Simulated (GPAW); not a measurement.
Crystal: AlRh.

```
Rh Al
1.0
     2.97732    0.00000    0.00000
     0.00000    2.97732    0.00000
     0.00000    0.00000    2.97732
Rh Al
1 1
Direct
  0.50000 0.50000 0.50000
  0.00000 0.00000 0.00000
```

The cell comes from a database or a generator and needn't be the stable form of this composition.

Base run:

| Quantity | Value |
| --- | --- |
| Program | GPAW 26.7.0 |
| Functional | BLYP |
| Potentials or basis | PAW data sets generated in the run's folder for this functional |
| Cutoff | 600 eV |
| Basis | pw |
| k mesh | 9 × 9 × 9 |
| Occupations | fermi-dirac, width 0.05 eV |
| Spin | no spin polarisation |

Its results: pressure 12.8 GPa.

Q: After a change of settings the same cell gave: pressure 2.6 GPa. Which change was it?
A. functional from BLYP to r2SCAN; potentials or basis from PAW data sets generated in the run's folder for this functional to GPAW PAW data sets (gpaw-data 1.2.1)
B. functional from BLYP to PBEsol
C. functional from BLYP to LDA; potentials or basis from PAW data sets generated in the run's folder for this functional to the program's PAW data sets (release 1.2.1) made for this functional

A: A.

Caveats: the PAW data sets were made with another functional, which shifts forces and pressure a little (some runs).

Not every run made on this cell is shown here.

Wall times with 2 atoms in the input: LDA band structure, 35 s; PBEsol band structure, 39 s; BLYP band structure, 51 s; r2SCAN band structure, 94 s. They ran on one thread of Arm Neoverse V1. This isn't a like-for-like benchmark. The hosts were shared, so the times are rough.
